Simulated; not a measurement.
**BaNiF$_{4}$: which magnetic order is lowest?**

```xyz
12
Lattice="2.0795 -7.2460 0.0000 2.0795 7.2460 0.0000 0.0000 0.0000 5.8078" Properties=species:S:1:pos:R:3 pbc="T T T"
Ba    2.0795   -5.1329    4.3897
Ba    2.0795    5.1329    1.4858
Ni    2.0795   -1.2730    4.1787
Ni    2.0795    1.2730    1.2748
F     2.0795   -2.8694    3.0050
F     2.0795    2.8694    0.1011
F     2.0795   -2.4216    5.7457
F     2.0795    2.4216    2.8418
F     2.0795    0.3522    5.2624
F     2.0795   -0.3522    2.3585
F     2.0795    6.0895    4.1508
F     2.0795   -6.0895    1.2469
```

Method: r2SCAN with U_eff = 2.5 eV on Ni d (all-electron-ortho-atomic projectors), PAW datasets, plane waves to 500 eV, 6×6×4 Γ-centred mesh, fermi-dirac occupations of width 0.050 eV. The atoms are fixed and numbered as listed; spin is collinear, without spin-orbit coupling.

The cycle has several fixed points for this cell. Moments (μB):

```csv
state,Ni3,Ni4,other atoms together,size of the net moment a cell
A,1.74,1.74,0.35,4.00
B,1.73,-1.73,0.00,0.00
C,0.00,0.00,0.00,0.00
```

Site moments are taken in small spheres that don't touch (radius about 0.4 of the atom's shortest bond), so those of the magnetic atoms read low, and they needn't add up to the net moment. State C was run without spin polarisation.

Task: What is the order in energy at zero smearing?

Result: State B (antiparallel, compensated) is lowest; A (parallel moments) lies 2.0 meV above it, C (without moments) lies 425 meV above it, all counted an atom of the cell.

Task: Which states have a gap on the mesh, and what pressure does each exert on this cell?

Result: A: gap 4.42 eV, 0.4 GPa; B: gap 4.65 eV, 0.4 GPa; C: no gap, -1.7 GPa (positive in compression). Moments take up room: without them the pressure is lower, so that state wants a smaller cell.

Task: What do states A and B say about the exchange?

Result: Between A and B the moments keep their size (1.74 against 1.73 μB in the mean), so the difference mostly measures the exchange between the flipped sites: the antiparallel order gains 12 meV for each Ni atom. The nearest flipped pair stands 3.86 Å apart. Flipped pairs are linked through F; the widest Ni–F–Ni angle among the nearer links is 151°, at 3.86 Å between the metal atoms. A nearly straight link favours antiparallel spins by superexchange as a rule of thumb, which fits.

Task: How much does the cell gain by forming moments?

Result: 425 meV an atom of the cell, or 2549 meV for each Ni atom, against state C, which has none. A run without spin would miss this and give wrong energies and forces. That state isn't the paramagnet, which keeps its moments, so this is no ordering energy, and a U raises it further by its penalty on part-filled orbitals.

The cell is that of a Crystallography Open Database entry, unchanged.

Caveats: only orders that fit this cell and collinear spins were tried, so the true order may need a larger cell or canted moments; atoms and cell are not relaxed, and each state would relax in its own way; the U is a value in common use, not computed for this crystal; the k mesh is coarse, so differences of a few meV are uncertain where a state is a metal; one start a pattern, so a lower state of the same pattern may exist.
